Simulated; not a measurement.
# InPt3: what symmetry allows forces and stress to be

```yaml
crystal:
  lattice:
    - [3.86704, -0.03988, -0.03988]
    - [-0.03988, 3.86704, -0.03988]
    - [-0.03988, -0.03988, 3.86704]
  atoms:
    - { symbol: In, position: [0.99995, 0.99995, 0.99995] }
    - { symbol: Pt, position: [0.45361, 0.49153, 0.05491] }
    - { symbol: Pt, position: [0.05491, 0.45361, 0.49153] }
    - { symbol: Pt, position: [0.49153, 0.05491, 0.45361] }
```

All numbers below come from an electronic-structure code, DFT PBEsol, scalar-relativistic, plane waves, PAW.

Plane waves to 420 eV, a k mesh through Γ of 9×9×9 on the computed 4-atom cell and Gaussian smearing (0.10 eV); no spin polarisation.

This distorted cell has space group R3, with 3 operations.

Q: Without a calculation: in which directions can each atom feel a force?

A: A force must be left unchanged by every operation that keeps its atom in place, so it lies in the space that those operations leave fixed. Atoms that the group maps onto each other feel forces of one size.
```
atom site symmetry operations at the site equivalent to atom allowed force (Cartesian)
 In1             3.                       3                   1   along (0.58, 0.58, 0.58)
 Pt2              1                       1                   2              any direction
 Pt3              1                       1                   2              any direction
 Pt4              1                       1                   2              any direction
```

That leaves 4 independent force components of 12, tied by 1 condition that the forces sum to zero, so 3 remain. A relaxation in this cell that keeps the symmetry moves the atoms in these directions alone.

Q: And the stress tensor?

A: It must be invariant under the point group, which leaves 2 independent components: xx = yy, xx = zz, yy = zz, yz = xz, yz = xy, xz = xy.

Q: Do the computed values obey this?

A: Yes. Forces (eV/Å):
```
In1 -2.526 -2.526 -2.526
Pt2  5.751  4.878 -8.103
Pt3 -8.103  5.751  4.878
Pt4  4.878 -8.103  5.751
```

Stress (GPa, compression positive, xx yy zz yz xz xy): 65.90 65.90 65.90 -9.68 -9.68 -9.68. The program imposes the same operations on density, forces and stress, so this confirms the analysis and is no independent test of the calculation.

Spin–orbit coupling is left out, which can shift energies with elements as heavy as these.

Timing: the PBEsol single point behind this (4 atoms in its input) took 23 s of wall time on one thread (processor not recorded). The program was a development build.
